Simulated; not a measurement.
Input and command of a plane-wave DFT calculation:

```yaml
crystal:
  lattice:
    - [2.8843249483, 0.0, 0.0]
    - [-1.4421624742, 2.497898678, 0.0]
    - [0.0, 0.0, 9.33675446]
  atoms:
    - { symbol: Al, position: [-0.0900757112, -0.1801514225, 0.14999233] }
    - { symbol: Al, position: [0.0, 0.0, 0.85000767] }
    - { symbol: O, position: [0.3333333333, 0.6666666667, 0.22231692] }
    - { symbol: O, position: [0.6666666667, 0.3333333333, 0.0] }
    - { symbol: O, position: [0.3333333333, 0.6666666667, 0.77768308] }
basis:
  ecutwfc: 420
kpoints:
  mp_grid: { grid: [12, 12, 4] }
hamiltonian:
  xc: pbe
  dispersion: d3bj
scf:
  occupations: { method: gaussian, width: 0.05 }
output:
  forces: true
  stress: true
  eigenvalues: true
```

```bash
dft run input.yaml --threads 1 --pin off --max-ram 2560MiB --backend cpu --events-out ev --progress --plain --runs-dir out
```

Processor: Intel(R) Xeon(R) Processor @ 2.50GHz (Skylake/Cascade Lake), 1 thread, on a host shared with other jobs.

Problem. Estimate time, memory and problem size.

Solution. About 27 s on 1 thread of Intel(R) Xeon(R) Processor @ 2.50GHz (Skylake/Cascade Lake), with other jobs on the host, peak memory 0.48 GiB. It solves 17 bands at 164 k points (the mesh reduced by the symmetry that the task leaves, which can be less than the crystal's) with about 1315 plane waves, in 7 SCF iterations.
